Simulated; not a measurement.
## Does Sr3Ti2O7 in I4/mmm form from SrO and TiO2?

Plane-wave DFT with scalar-relativistic PAW potentials, cutoff 420 eV, Γ-centred meshes chosen by cell and gap, Gaussian smearing with energies taken to zero width. Every cell was relaxed (cell and atoms) in a run of its own, within the symmetry of its start. Functional: PBE.

The ternary relaxed to I4/mmm, 12 atoms in the computed cell, a = 3.933 Å, c = 20.470 Å; sites (symmetry × multiplicity) Sr 4/mmm × 2 + 4mm × 4, Ti 4mm × 4, O 2mm. × 8 + 4/mmm × 2 + 4mm × 4.

Total energies hold large constants for each element; a whole number of eV per atom of each element is taken off below, which cancels in a balanced reaction.

| compound | lowest structure computed | structures tried | V (Å³/atom) | gap on mesh (eV) | E (eV per formula unit, common shift removed) |
| --- | --- | --- | --- | --- | --- |
| Sr3Ti2O7 | I4/mmm | 1 | 13.19 | 1.91 | -36.8546 |
| SrO | Fm-3m | 7 | 17.52 | 3.33 | -5.6287 |
| TiO2 | I4_1/amd | 8 | 11.66 | 2.14 | -8.7499 |

Question: Balance the reaction and work out its energy at 0 K.

Answer: The balance is 3 SrO + 2 TiO2 → Sr3Ti2O7. ΔE = -2.469 eV per formula unit, -206 meV/atom, and the volume changes by -9.6 %. The ternary lies below these binaries, so it can form from them; whether it is stable also hangs on other ternaries and on other oxidation states, which this balance leaves out. Against the elements it is bound by 3.09 eV/atom, 15 times the size of this reaction energy: most of the binding is already in the binaries, and stability is decided by the small rest. A lower form of a binary that wasn't tried would raise the value, and a lower form of the ternary would lower it.

Time and hardware: 6 timed runs behind this took 2.9 s to 2 min of wall time each (median 14 s), on 1 to 4 threads of various Arm Neoverse and Intel Xeon processors (where recorded). Launch command of the longest: `dft run input.yaml --threads 4 --pin off --max-ram 10240MiB --backend cpu --events-out ev --progress --plain --runs-dir out`. Some hosts were shared, so the times are rough. The program was a development build.
